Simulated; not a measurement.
# YbSe (Fm-3m): further runs

Runs on YbSe. Level: PBE. Tasks: single point.

Everything below comes from runs of the program. Logs are shortened: lines on timing, memory, paths and dates and some standing lists are left out, and cuts for length are marked.

## 1. The crystal as given

Symmetry: Fm-3m, No. 225, cubic system. The conventional cell has a = 5.867 Å, b = 5.867 Å, c = 5.867 Å, α = 90.00°, β = 90.00°, γ = 90.00°. Yb (site symmetry m-3m) has 6 Se at 2.93 Å as nearest neighbours. Se (site symmetry m-3m) is surrounded by 6 Yb at 2.93 Å.

## 2. Single point, PBE

input.yaml reads:

```yaml
crystal:
  lattice:
    - [0.0, 2.9335, 2.9335]
    - [2.9335, 0.0, 2.9335]
    - [2.9335, 2.9335, 0.0]
  atoms:
    - { symbol: Yb, position: [0.0, 0.0, 0.0] }
    - { symbol: Se, position: [0.5, 0.5, 0.5] }
hamiltonian:
  xc: pbe
  pseudopotentials: { kind: paw }
kpoints:
  mp_grid: { grid: [8, 8, 8] }
scf:
  occupations: { method: fermi_dirac, width: 0.05 }
output:
  forces: true
  stress: true
  eigenvalues: true
```

Potentials or basis: built-in PAW.

The run is started by

```bash
dft run input.yaml --threads 2 --pin off --max-ram 5632MiB --backend cpu --events-out ev --progress --plain --runs-dir out
```

Log:

```text
Warning: RAYON_NUM_THREADS=2 ignored (pool sized by the plan → 2); use --threads N
Engine: dft, aarch64-unknown-linux-gnu
Pseudopotentials: kind: paw
Pseudopotential: Yb, paw, valence charge 24, recommended cutoff 420 eV (normal), Yb.paw
Pseudopotential: Se, paw, valence charge 16, recommended cutoff 420 eV (normal), Se.paw
Functional definition: PBE
  parameter kappa = 0.804
  parameter beta = 0.06672455060314922
  exchange = pbe_x(kappa = kappa, mu = beta*pi^2/3)
  correlation = pbe_c(beta = beta)
Crystal: 2 atoms, lattice volume = 50.488 Å³
Basis set: ecut = 420 eV, 965 PW (Γ), exchange–correlation on 60×60×60 points (8 copies of the dense FFT grid, shifted against one another)
Bands: 24, of which v1, the nominal top of the filled ones, is band 20 counted from 1 (19 counted from 0)
Symmetry: 48 space group operations
Space group: Fm-3m (ITA 225), of the structure as read, at distance tolerance 3.7e-5 Å
k-points: 29 of 512
Non-local potential: Yb, projectors of the file, l = 0: 3, l = 1: 2, l = 2: 2, l = 3: 3
Non-local potential: Se, projectors of the file, l = 0: 2, l = 1: 2, l = 2: 3, l = 3: 1
PAW form: soft (Blöchl's): semilocal exchange-correlation on the pseudo side does not see the compensation charge
PAW one-centre angular grid: Yb, 590 points (default); XC on 64 Gauss nodes
PAW one-centre angular grid: Se, 590 points (default); XC on 64 Gauss nodes
Initial density: superposition of atomic densities (neutral atoms: chi_scale 0, normalization atom), corrected by the library's trained network
Initial wavefunctions: pseudopotential atomic-orbital guess
Functional: x = pbe(κ = 0.804, μ = 0.2195149727645171), c = pbe(β = 0.06672455060314922)
SCF iter   1: F=—  HF=-19267.978775 eV  |F-HF|=—  |Δ(HF+E_count)|=         —  Δρ=7.78e-3  dr2=2.75e-2  ethr=1.77e-3  ⟨swp⟩=5.5  Hψ=3003  notcnv=0
preconditioner: auto → none  [insulator: Δε(μ)=0.297 eV  Ē_g=10.424 eV  σ=0.050 eV  W_gap=0.68  n_scr=14 (ndim 8)  ℏωp=27.7 eV  f_vac=0.012  D(μ)=0.69/eV (n_scr^D=0)  ε∞_Penn≈8.0]
SCF iter   2: F=—  HF=-19268.046114 eV  |F-HF|=—  |Δ(HF+E_count)|=   6.73e-2  Δρ=3.73e-2  dr2=6.03e-1  ethr=6.86e-5  ⟨swp⟩=3.0  Hψ=2268  notcnv=0
preconditioner: auto → LDOS  [metal: Δε(μ)=0.017 eV  Ē_g=10.127 eV  σ=0.050 eV  W_gap=0.09  n_scr=14 (ndim 8)  ℏωp=27.7 eV  f_vac=0.012  D(μ)=2.52/eV (n_scr^D=14)  β→1.0]
SCF iter   3: F=—  HF=-19267.968251 eV  |F-HF|=—  |Δ(HF+E_count)|=   7.79e-2  Δρ=3.45e-3  dr2=4.84e-3  ethr=6.86e-5  ⟨swp⟩=3.0  Hψ=1631  notcnv=0
SCF iter   4: F=—  HF=-19267.968090 eV  |F-HF|=—  |Δ(HF+E_count)|=   1.62e-4  Δρ=2.81e-3  dr2=3.46e-3  ethr=1.21e-5  ⟨swp⟩=1.2  Hψ=935  notcnv=0
SCF iter   5: F=—  HF=-19267.967820 eV  |F-HF|=—  |Δ(HF+E_count)|=   2.70e-4  Δρ=2.25e-4  dr2=1.61e-5  ethr=8.66e-6  ⟨swp⟩=1.8  Hψ=930  notcnv=0
SCF iter   6: F=—  HF=-19267.967608 eV  |F-HF|=—  |Δ(HF+E_count)|=   2.12e-4  Δρ=4.30e-4  dr2=8.13e-5  ethr=4.03e-8  ⟨swp⟩=3.0  Hψ=1836  notcnv=0
SCF iter   7: F=—  HF=-19267.967599 eV  |F-HF|=—  |Δ(HF+E_count)|=   8.77e-6  Δρ=5.79e-5  dr2=1.39e-6  ethr=4.03e-8  ⟨swp⟩=2.0  Hψ=1114  notcnv=0
SCF iter   8: F=-19267.967599 eV  HF=-19267.967599 eV  |F-HF|=1.10e-7  |Δ(HF+E_count)|=   5.89e-8  Δρ=1.44e-5  dr2=8.17e-8  ethr=2.50e-10  ⟨swp⟩=4.7  Hψ=3879  notcnv=0
SCF 1 converged in 8 iterations: F = -19267.967599 eV  dr2 = 8.17e-8
SCF converged after 8 iterations
Free energy (F): -19267.967599 eV
Harris-Foulkes:  -19267.967599 eV  (|F-HF|=1.10e-7)
Internal energy: -19267.955969 eV  (E = F + TS)
E sigma→0 (E₀):  -19267.961784 eV
Entropy (-TS):   -0.011630 eV (-5.815 meV/atom)
Fermi energy:    12.718238 eV
--- Per-component energies (eV) ---
  E_band       = -277.816628
  E_kinetic    = 475.835005
  E_local      = -8171.108903  (includes V_loc(G=0)·N_el)
  E_nonlocal   = -44.712970
  E_hartree    = 3715.623870
  E_xc         = -269.522339
  E_vxc        = -304.272666  (∫ρ·V_xc dr)
  E_paw        = -9265.851161  (= ΣΔE_a)
  E_vpaw       = 335.167076  (= ΣTr[D̂ρ^β])
  E_aug_tail   = -0.000586  (compensation charges beyond the density's cutoff)
  E_ewald      = -5708.218885
  E_smearing   = -0.011630  (= −TS)
  E_closure    = -0.000000  (closes the sum)
  Σ components = -19267.967599   (vs F -19267.967599, Δ=0.00e0)
--- Forces (eV/Å), atoms counted from 1 ---
  atom   1  Yb    -0.00000000     0.00000000     0.00000000
  atom   2  Se     0.00000000    -0.00000000    -0.00000000
  max |Σ_I F_I| component: 1.51e-29 eV/Å
--- Stress (GPa, compression-positive) ---
       -0.272936       0.000000      -0.000000
       -0.000000      -0.272936       0.000000
       -0.000000      -0.000000      -0.272936
  P = ⅓ Tr σ = -0.2729 GPa (-2.729 kbar)
--- Band table (eV; the first three rows and the last of 29) ---
  k-point 0: bands = ["-38.9085", "-35.5291", "-35.5291", "-35.5221", "-35.5221", "-35.5221", "-11.3029", "-11.3029", "-11.3029", "-1.5980", "10.1996", "10.1996", "10.1996", "12.3265", "12.4179", "12.4179", "12.4179", "12.6730", "12.6730", "12.6730", "13.3672", "14.2616", "14.2616", "14.2616"]
  k-point 1: bands = ["-38.9080", "-35.5291", "-35.5291", "-35.5221", "-35.5221", "-35.5221", "-11.3282", "-11.3046", "-11.3046", "-1.4778", "9.3995", "9.9697", "9.9697", "12.3238", "12.4017", "12.4017", "12.4184", "12.5120", "12.5656", "12.5656", "13.9507", "14.5616", "14.5616", "14.7931"]
  k-point 2: bands = ["-38.9067", "-35.5292", "-35.5292", "-35.5221", "-35.5221", "-35.5221", "-11.3881", "-11.3087", "-11.3087", "-1.1716", "8.0921", "9.5020", "9.5020", "12.3123", "12.3705", "12.3705", "12.4194", "12.4296", "12.4478", "12.4478", "14.2545", "15.3025", "15.3025", "16.4375"]
  k-point 28: bands = ["-38.9040", "-35.5291", "-35.5287", "-35.5220", "-35.5220", "-35.5219", "-11.3901", "-11.3901", "-11.3612", "-0.8127", "8.4159", "8.4893", "8.4893", "12.3325", "12.3325", "12.3691", "12.3691", "12.3883", "12.4106", "12.4337", "15.1815", "15.1815", "15.7460", "17.5637"]
```

Run time: 1.3 s. Hardware: 2 threads of Arm Neoverse V2, shared host; peak memory 0.34 GiB.

Results:

```yaml
Free_energy: -19267.9676 eV
Pressure: -0.3 GPa
Band_gap_on_the_k_mesh: none (metal or under the smearing width)
```

Caveat: without U or exact exchange the f levels are misplaced, which can close gaps and shift moments and volumes. Spin polarisation is off, so any magnetic state and its effect on volume and gap are missing.

## 3. Single point, PBE, collinear spin, ferromagnetic start

input.yaml: that of step 2 with these lines changed.

```diff
@@ -6,3 +6,3 @@
   atoms:
-    - { symbol: Yb, position: [0.0, 0.0, 0.0] }
+    - { symbol: Yb, position: [0.0, 0.0, 0.0], spin: 1.0 }
     - { symbol: Se, position: [0.5, 0.5, 0.5] }
@@ -11,2 +11,4 @@
   pseudopotentials: { kind: paw }
+magnetization:
+  spin_polarized: true
 kpoints:
```

Potentials or basis: built-in PAW.

The run is started by

```bash
dft run input.yaml --threads 2 --pin off --max-ram 5632MiB --backend cpu --events-out ev --progress --plain --runs-dir out
```

Run time: 3.5 s. Hardware: 2 threads of Arm Neoverse V2, shared host; peak memory 0.37 GiB.

Results (log left out):

* Free energy: -19267.9676 eV
* Pressure: -0.3 GPa
* Band gap on the k mesh: none (metal or under the smearing width)
* Net moment: 0.00 μB per cell
* Absolute moment: 0.00 μB per cell

Levels at points of the mesh, in eV from the Fermi level:
Spin up:
| k point | band 18 | band 19 | band 20 | band 21 | band 22 | band 23 |
| --- | --- | --- | --- | --- | --- | --- |
| (0.00, 0.00, 0.00) | -0.05 | -0.05 | -0.05 | 0.65 | 1.54 | 1.54 |
| (0.00, 0.00, -0.50) | -0.34 | -0.31 | -0.30 | 2.56 | 4.02 | 4.38 |
| (0.00, -0.50, -0.50) | -0.34 | -0.31 | -0.19 | -0.19 | 2.14 | 3.72 |
Spin down:
| k point | band 18 | band 19 | band 20 | band 21 | band 22 | band 23 |
| --- | --- | --- | --- | --- | --- | --- |
| (0.00, 0.00, 0.00) | -0.05 | -0.05 | -0.05 | 0.65 | 1.54 | 1.54 |
| (0.00, 0.00, -0.50) | -0.34 | -0.31 | -0.30 | 2.56 | 4.02 | 4.38 |
| (0.00, -0.50, -0.50) | -0.34 | -0.31 | -0.19 | -0.19 | 2.14 | 3.72 |

Caveat: spin-orbit coupling is left out, which moves the levels of the heavy elements; without U or exact exchange the f levels are misplaced, which can close gaps and shift moments and volumes; the starting moments weren't kept.

## 4. Single point, PBE, collinear spin, random start

input.yaml: that of step 3 with these lines changed.

```diff
@@ -6,3 +6,3 @@
   atoms:
-    - { symbol: Yb, position: [0.0, 0.0, 0.0], spin: 1.0 }
+    - { symbol: Yb, position: [0.0, 0.0, 0.0], spin: -0.18 }
     - { symbol: Se, position: [0.5, 0.5, 0.5] }
```

The run is started by

```bash
dft run input.yaml --threads 2 --pin off --max-ram 5632MiB --backend cpu --events-out ev --progress --plain --runs-dir out
```

Wall time 3.5 s (2 threads of Arm Neoverse V2, shared host); peak memory 0.37 GiB.

It converged, with:

```yaml
Free_energy: -19267.9676 eV
Pressure: -0.3 GPa
Band_gap_on_the_k_mesh: none (metal or under the smearing width)
Net_moment: 0.00 μB per cell
Absolute_moment: 0.00 μB per cell
```

Levels at points of the mesh, in eV from the Fermi level:
Spin up:
| k point | band 17 | band 18 | band 19 | band 20 | band 21 | band 22 | band 23 | band 24 |
| --- | --- | --- | --- | --- | --- | --- | --- | --- |
| (0.00, 0.00, 0.00) | -0.30 | -0.05 | -0.05 | -0.05 | 0.65 | 1.54 | 1.54 | 1.54 |
| (0.00, 0.00, -0.50) | -0.34 | -0.34 | -0.31 | -0.30 | 2.56 | 4.02 | 4.38 | 4.38 |
| (0.00, -0.50, -0.50) | -0.34 | -0.34 | -0.31 | -0.19 | -0.19 | 2.14 | 3.72 | 5.33 |
Spin down:
```tsv
k point	band 16	band 17	band 18	band 19	band 20	band 21	band 22	band 23	band 24	band 25
(0.00, 0.00, 0.00)	-0.30	-0.30	-0.05	-0.05	-0.05	0.65	1.54	1.54	1.54	2.48
(0.00, 0.00, -0.50)	-0.38	-0.34	-0.34	-0.31	-0.30	2.56	4.02	4.38	4.38	6.34
(0.00, -0.50, -0.50)	-0.36	-0.34	-0.34	-0.31	-0.19	-0.19	2.14	3.72	5.33	5.46
```

Caveat: spin-orbit coupling is left out, which moves the levels of the heavy elements; without U or exact exchange the f levels are misplaced, which can close gaps and shift moments and volumes; the starting moments weren't kept.

## 5. Single point, PBE, collinear spin, program default start

input.yaml reads:

```yaml
crystal:
  lattice:
    - [0.0, 2.9335, 2.9335]
    - [2.9335, 0.0, 2.9335]
    - [2.9335, 2.9335, 0.0]
  atoms:
    - { symbol: Yb, position: [0.0, 0.0, 0.0] }
    - { symbol: Se, position: [0.5, 0.5, 0.5] }
hamiltonian:
  xc: pbe
  pseudopotentials: { kind: paw }
magnetization:
  spin_polarized: true
  initial_magnetization: 0.0
  spin_locking: { lock_magnetization: hard }
kpoints:
  mp_grid: { grid: [7, 7, 7] }
scf:
  occupations: { method: fermi_dirac, width: 0.05 }
  lower_state_search: "off"
output:
  forces: true
  stress: true
  eigenvalues: true
  write_density: true
  write_potential: true
  elf: true
  volumetric_format: npy
```

Potentials or basis: built-in PAW.

The run is started by

```bash
dft run input.yaml --threads 2 --pin off --max-ram 5632MiB --backend cpu --events-out ev --progress --plain --runs-dir out
```

Log:

```text
Warning: output.stress: scf.convergence.dr2_threshold = 1e-7 eV (the SCF's general default) is looser than the 2e-10 eV advised for a printed stress (1e-10 eV for each atom of the cell: 2). What an SCF threshold leaves in a stress goes as its square root, and in the free energy as the threshold itself, and one threshold admits the most on a small cell: of the crystals measured, under no hybrid functional and no lock of the moments, on runs that ended without the residual-converged pass, on stresses that held no estimate of that error, the worst erred by over 100 MPa in a component at 1e-7 eV an atom and by under 5 at 1e-10. Set scf.convergence.dr2_threshold to 2e-10 eV or tighter. The threshold is an SCF's pass mark: one that does not reach it within its budget of iterations ends unconverged, or closes short of it on a stop that the run arms, and scf.convergence.dr2_threshold's page says what that costs each kind of run
Warning: RAYON_NUM_THREADS=2 ignored (pool sized by the plan → 2); use --threads N
[... 3 set-up lines as earlier in the session ...]
[... 71 lines left out ...]
        0.000000       0.000000      -0.241404
  P = ⅓ Tr σ = -0.2414 GPa (-2.414 kbar)
--- Band table (eV; the first three rows and the last of 40) ---
  k-point 0 ↑: bands = ["-38.9020", "-35.5277", "-35.5277", "-35.5207", "-35.5207", "-35.5207", "-11.2977", "-11.2977", "-11.2977", "-1.5973", "10.2009", "10.2009", "10.2009", "12.3351", "12.4275", "12.4275", "12.4275", "12.6827", "12.6827", "12.6827", "13.3681", "14.2628", "14.2628", "14.2628"]
  k-point 1 ↑: bands = ["-38.9013", "-35.5277", "-35.5277", "-35.5207", "-35.5207", "-35.5207", "-11.3302", "-11.2999", "-11.2999", "-1.4422", "9.2145", "9.9096", "9.9096", "12.3313", "12.4070", "12.4070", "12.4281", "12.5042", "12.5544", "12.5544", "14.0010", "14.6455", "14.6455", "15.0017"]
  k-point 2 ↑: bands = ["-38.8998", "-35.5277", "-35.5277", "-35.5206", "-35.5206", "-35.5206", "-11.4016", "-11.3048", "-11.3048", "-1.0689", "7.7577", "9.3746", "9.3746", "12.3163", "12.3717", "12.3717", "12.4293", "12.4298", "12.4377", "12.4377", "14.3739", "15.5794", "15.5794", "16.8591"]
  k-point 19 ↓: bands = ["-38.8976", "-35.5277", "-35.5273", "-35.5206", "-35.5206", "-35.5205", "-11.3905", "-11.3901", "-11.3424", "-0.8045", "8.0762", "8.3973", "8.8890", "12.3339", "12.3488", "12.3743", "12.3820", "12.3971", "12.4197", "12.4453", "14.5914", "15.8376", "16.1074", "17.6444"]
```

v_z.tsv:

```text
# z_ang	v_es[eV]	v_tot_up[eV]	v_tot_dn[eV]
# format = dft-planar-average/11
# xc	pbe
# density_cutoff_ev	1680
# datasets	Yb=:simpson_from_first_knot:soft	Se=:simpson_from_first_knot:soft
# lattice	0.000000000	2.933500000	2.933500000
# lattice	2.933500000	0.000000000	2.933500000
# lattice	2.933500000	2.933500000	0.000000000
# sites	2
# site	70	0.000000000	0.000000000	0.000000000
# site	34	2.933500000	2.933500000	2.933500000
0.000000	2.957780e0	-7.257445e0	-7.257445e0
0.138287	3.161842e0	-7.033256e0	-7.033256e0
0.276573	3.743935e0	-6.392082e0	-6.392082e0
0.414860	4.620034e0	-5.417779e0	-5.417779e0
0.553146	5.666419e0	-4.236081e0	-4.236081e0
0.691433	6.748683e0	-2.992982e0	-2.992982e0
[... 22 lines left out ...]
3.872022	3.743935e0	-6.392082e0	-6.392082e0
4.010309	3.161842e0	-7.033256e0	-7.033256e0
```

Wall time 1.5 s (2 threads of Arm Neoverse V2, shared host); peak memory 0.34 GiB.

What came out:

* Free energy: -19267.9679 eV
* Pressure: -0.2 GPa
* Net moment: 0.00 μB per cell
* Absolute moment: 0.00 μB per cell

Caveat: spin-orbit coupling is left out, which moves the levels of the heavy elements; the total moment is fixed, so each spin has its own Fermi level; without U or exact exchange the f levels are misplaced, which can close gaps and shift moments and volumes; the thresholds are loose for stress. The state reached can hang on the start; a lower one may exist.

## 6. Summary

```csv
spin,fixed moment (μB),k mesh,gap on the mesh (eV),pressure (GPa),moment (μB)
off,-,8 × 8 × 8,none,-0.3,-
"collinear, ferromagnetic start",-,8 × 8 × 8,none,-0.3,0.00
"collinear, random start",-,8 × 8 × 8,none,-0.3,0.00
"collinear, program default start",0.0,7 × 7 × 7,-,-0.2,0.00
```

Alike in all rows: task single point; level PBE; potentials or basis built-in PAW; cell as given; cutoff (eV) 420; smearing fermi-dirac 0.05 eV.

Every run on the cell as given and a fine mesh finds a metal.

Caveats: without U or exact exchange the f levels are misplaced, which can close gaps and shift moments and volumes; spin-orbit coupling is left out, which moves the levels of the heavy elements (some runs); the starting moments weren't kept (some runs); the total moment is fixed, so each spin has its own Fermi level (some runs); the thresholds are loose for stress (some runs).

Absolute energies hang on the potentials; compare differences alone.
